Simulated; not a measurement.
Computed with an electronic-structure code, DFT PBE, scalar-relativistic, plane waves, PAW. All cells share a 420 eV cutoff and Γ-centred k meshes spaced at most about 0.3 Å⁻¹ (about 0.25 or finer for metals, 2π included). Spin is collinear in cells that carry moments; the others ran without spin or lost their moments.

Each guess is relaxed in cell and atoms at zero pressure, on a coarse mesh first where it starts far from rest and then on a converged one. The steps can't lower the symmetry of the start, but it can rise. Energies are static (0 K, no zero-point motion).

Two unrelaxed guesses for TiCo:

A. (collinear spin from parallel moments)

```xyz
2
Lattice="0.0000 2.4290 2.4290 2.4290 0.0000 2.4290 2.4290 2.4290 0.0000" Properties=species:S:1:pos:R:3 pbc="T T T"
Ti    2.4290    2.4290    2.4290
Co    1.2145    1.2145    1.2145
```

B. (collinear spin from parallel moments)

```xyz
2
Lattice="2.7904 0.0000 0.0000 0.0000 2.7904 0.0000 0.0000 0.0000 3.2874" Properties=species:S:1:pos:R:3 pbc="T T T"
Ti    1.3952    1.3952    1.6437
Co    0.0000    0.0000    0.0000
```

Question: Where do they end, and which end is lower?

Answer: B ends lower, by 1.30 eV/atom. A: F-43m at 14.3 Å³/atom → F-43m (zinc blende type) at 18.7 Å³/atom; B: P4/mmm at 12.8 Å³/atom → Pm-3m (caesium chloride type) at 13.3 Å³/atom. Counting all near atoms (those within 1.25 times the shortest distance at each site; a plus sign parts nearer from farther groups), the end of A has Ti 4, Co 4 and the end of B has Ti 8+6, Co 8+6. End of A. Conventional cell: a = 5.304 Å. Ti is surrounded by 4 Co at 2.30 Å; Co is surrounded by 4 Ti at 2.30 Å. End of B. Conventional cell: a = 2.985 Å. Ti is surrounded by 8 Co at 2.59 Å and 6 Ti at 2.99 Å; Co is surrounded by 8 Ti at 2.59 Å and 6 Co at 2.99 Å.

Ends held by symmetry can be saddle points. Another magnetic order may lie lower.
